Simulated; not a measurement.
CoSn2:

```
CELL_PARAMETERS angstrom
-3.18250 3.18250 2.72850
3.18250 -3.18250 2.72850
3.18250 3.18250 -2.72850
ATOMIC_POSITIONS crystal
Sn 0.84200 0.65800 0.50000
Sn 0.34200 0.84200 0.18400
Sn 0.15800 0.34200 0.50000
Sn 0.65800 0.15800 0.81600
Co 0.75000 0.75000 0.00000
Co 0.25000 0.25000 0.00000
```

Program: an electronic-structure code. Alike in all runs: level PBEsol; potentials or basis built-in PAW; cell as given; cutoff (eV) 420; smearing fermi-dirac 0.05 eV.

Q: Order these runs on this cell by their pressure, lowest first.
A. spin collinear, ferromagnetic start; fixed moment (μB) 2.0; k mesh 6 × 6 × 6
B. spin non-collinear, ferromagnetic start, SOC; k mesh 7 × 7 × 7; points for each segment of the path 14
C. spin collinear, ferromagnetic start; fixed moment (μB) 4.0; k mesh 6 × 6 × 6
D. spin collinear, ferromagnetic start; fixed moment (μB) 8.0; k mesh 6 × 6 × 6
E. spin collinear, ferromagnetic start; fixed moment (μB) 6.0; k mesh 6 × 6 × 6

A: B (-4.1 GPa), A (-2.0 GPa), C (2.6 GPa), E (7.6 GPa), D (12.9 GPa).

Caveats: the PAW data sets come from PBE, with cores solved anew for the run's functional, which leaves a small shift of forces and pressure; the thresholds are loose for stress; the total moment is fixed, so each spin has its own Fermi level (some runs); the starting moments weren't kept (some runs).

Wall-clock times with 6 atoms in the input: PBEsol single point (4 runs), 27 to 40 s each; PBEsol band structure with spin-orbit coupling, 13 min. They ran on 2 threads of Arm Neoverse N1. Launch command: `dft run input.yaml --threads 2 --pin off --max-ram 5632MiB --backend cpu --events-out ev --progress --plain --runs-dir out`. Each time covers all that its run computed. The hosts were shared, and the program was a development build.
